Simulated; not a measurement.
## Rb: the effect of target pressure

The system is Rb.

```
Rb
1.0
    -2.80250    2.80250    2.80250
     2.80250   -2.80250    2.80250
     2.80250    2.80250   -2.80250
Rb
1
Direct
  0.00000 0.00000 0.00000
```

Alike in all runs:

- Program: an electronic-structure code
- Task: relaxation of cell and atoms
- Functional: PBEsol
- Potentials or basis: built-in PAW
- Cutoff: 420 eV (not typed: the program's choice for these potentials)
- k mesh: 7 × 7 × 7
- Occupations: fermi-dirac, width 0.05 eV
- Spin: no spin polarisation

Each run relaxes the cell or the atoms first.

```csv
target pressure,relaxed volume (Å³/atom)
0 GPa,86.05
2 GPa,60.52
5 GPa,?
10 GPa,37.64
20 GPa,25.63
30 GPa,21.13
```

Question: What does the run with target pressure 5 GPa give?

Answer: Relaxed volume 47.83 Å³/atom.

Worked out: A parabola through the other rows of the relaxed volume, of slope -3.86 Å³/atom per GPa there, gives 56.48 Å³/atom, against the run's 47.83.

Caveats: the plane-wave basis is chosen anew once the cell has moved, so the energies of steps on either side of that aren't comparable; the PAW data sets come from PBE, with cores solved anew for the run's functional, which leaves a small shift of forces and pressure; the volume moved by over 15 % (some runs).

Timing: 6 timed runs behind this (PBEsol cell relaxation) took 2.9 to 9.7 s of wall time each (median 5 s), on 2 threads of Arm Neoverse V1. Launch command: `dft run input.yaml --threads 2 --pin off --max-ram 5632MiB --backend cpu --events-out ev --progress --plain --runs-dir out`. The hosts were shared, and the program was a development build.
